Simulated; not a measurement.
Input and command of a calculation (plane waves; scalar-relativistic PAW potentials unless the input names others):

```yaml
crystal:
  lattice:
    - [1.3441450335, 0.776042497, 4.6700479856]
    - [-1.3441450335, 0.776042497, 4.6700479856]
    - [0.0, -1.5520849939, 4.6700479856]
  atoms:
    - { symbol: Li, position: [0.0, 0.0, 0.0] }
    - { symbol: Al, position: [0.5, 0.5, 0.5] }
    - { symbol: O, position: [0.244617399, 0.244617399, 0.244617399] }
    - { symbol: O, position: [0.755382601, 0.755382601, 0.755382601] }
basis:
  ecutwfc: 420
kpoints:
  mp_grid: { grid: [9, 9, 9], kspacing: 0.3 }
hamiltonian:
  xc: pbesol
scf:
  occupations: { method: gaussian, width: 0.02 }
  max_iter: 60
output:
  forces: true
  eigenvalues: true
  stress: true
```

```bash
dft run input.yaml --threads 1 --pin off --max-ram 1331MiB --backend cpu --events-out ev --progress --plain --runs-dir out
```

What is wrong with this input?

The program refuses it, because of a mesh typed together with a spacing (kpoints.mp_grid.kspacing: not typed → 0.3). Without that key it is accepted.

Abridged log:
```
Error: invalid value for `kpoints.mp_grid.kspacing`: mutually exclusive with `grid` — set one or the other
```